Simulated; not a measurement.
The system is EuCd2P2.

```
CELL_PARAMETERS angstrom
4.33973 0.00000 0.00000
-2.16986 3.75832 0.00000
0.00000 0.00000 7.13262
ATOMIC_POSITIONS crystal
Eu 0.00000 0.00000 0.00000
Cd 0.33333 0.66667 0.63841
Cd 0.66667 0.33333 0.36159
P 0.33333 0.66667 0.24703
P 0.66667 0.33333 0.75297
```

The cell is a database's computed one.

Base run:

* Program: an electronic-structure code
* Functional: LDA
* Potentials or basis: built-in PAW
* Cutoff: 420 eV (not typed: the program's choice for these potentials)
* k mesh: 7 × 7 × 4
* Occupations: fermi-dirac, width 0.05 eV
* Spin: collinear spin, ferromagnetic start
* Starting moments: [7.0, 0.0, 0.0, 0.0, 0.0] μB

Its results: band gap on the k mesh none (metal or under the smearing width); pressure -5.1 GPa; net moment 6.96 μB per cell; site moments Eu +6.76; Cd +0.00; P -0.02 μB; largest force 0.019 eV/Å.

Q: The run is repeated on the same cell with these changes: functional from LDA to PBE; occupations from fermi-dirac, width 0.05 eV to gaussian, width 0.012 eV. What comes out?

A: Band gap on the k mesh none (metal or under the smearing width); pressure 0.5 GPa; net moment 6.98 μB per cell; site moments Eu +6.78; Cd +0.00; P -0.02 μB; largest force 0.156 eV/Å.

Caveats: spin-orbit coupling is left out, which moves the levels of the heavy elements; a cell with one magnetic atom can't hold antiferromagnetic order, which such compounds often take; without U or exact exchange the f levels are misplaced, which can close gaps and shift moments and volumes; the PAW data sets come from PBE, with cores solved anew for the run's functional, which leaves a small shift of forces and pressure (some runs).

Wall-clock times with 5 atoms in the input: PBE single point, 7.7 s; LDA band structure, 21 s. They ran on 2 threads of AMD EPYC 9R14 (Zen 4). Launch command: `dft run input.yaml --threads 2 --pin off --max-ram 5632MiB --backend cpu --events-out ev --progress --plain --runs-dir out`. This isn't a like-for-like benchmark. The hosts were shared, and the program was a development build.
